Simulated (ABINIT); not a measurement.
The system is SrC2.

```
Sr C
1.0
    -2.05715    2.05715    3.38300
     2.05715   -2.05715    3.38300
     2.05715    2.05715   -3.38300
Sr C
1 2
Cartesian
  0.0000 0.0000 0.0000
  0.0000 0.0000 3.9784
  0.0000 0.0000 2.7876
```

```yaml
Program: ABINIT 10.8.3 (patched build)
Task: relaxation of cell and atoms
Functional: PBEsol
Potentials_or_basis: unnamed-code PAW PBE default generated set, frozen core
Cutoff: 419 eV
k_mesh: 7 × 7 × 7
Occupations: fermi-dirac, width 0.05 eV
Spin: no spin polarisation
```

At the start: pressure 5.1 GPa; volume 19.09 Å³/atom.

Problem. How do energy, volume and symmetry change on relaxing?

Solution. Over 14 steps the energy falls by 76.5 meV/atom and the volume is 18.44 Å³/atom (-3.4 %); space group I4/mmm (No. 139, to 0.05 Å).

The path:
```
step  energy change (eV)  largest force (eV/Å)  pressure (GPa)  volume (Å³)
   1              0.0000                6.6490            5.05        57.27
   2              0.0569                5.2258           -8.22        58.15
   3             -0.2078                1.2016           -3.07        57.36
   4             -0.2217                0.4856           -0.83        56.86
   5             -0.2244                0.1478           -1.04        56.69
   6             -0.2279                0.1548           -0.81        56.08
   7             -0.2293                0.1506           -0.29        55.53
   8             -0.2295                0.0517           -0.04        55.37
   9             -0.2295                0.0013            0.03        55.35
  10             -0.2296                0.0301            0.06        55.34
  11             -0.2296                0.0315            0.04        55.33
  12             -0.2296                0.0116            0.01        55.33
  13             -0.2296                0.0014            0.00        55.33
  14             -0.2296                0.0000            0.00        55.33
```

Final structure:
```
Sr C
1.0
    -2.02518    2.02518    3.37289
     2.02518   -2.02518    3.37289
     2.02518    2.02518   -3.37289
Sr C
1 2
Direct
  0.00000 0.00000 0.00000
  0.59342 0.59342 0.00000
  0.40658 0.40658 0.00000
```

Caveat: the atomic spheres overlap; the PAW data sets were made with another functional, which shifts forces and pressure a little.

A run of the PBEsol cell relaxation behind this (3 atoms in its input) took 3.7 min of wall time on 4 MPI ranks of AMD EPYC 7R43 (Zen 3). Command: `mpirun --bind-to none -np 4 abinit run.abi > log 2>&1`. The host was shared, so the time is rough.
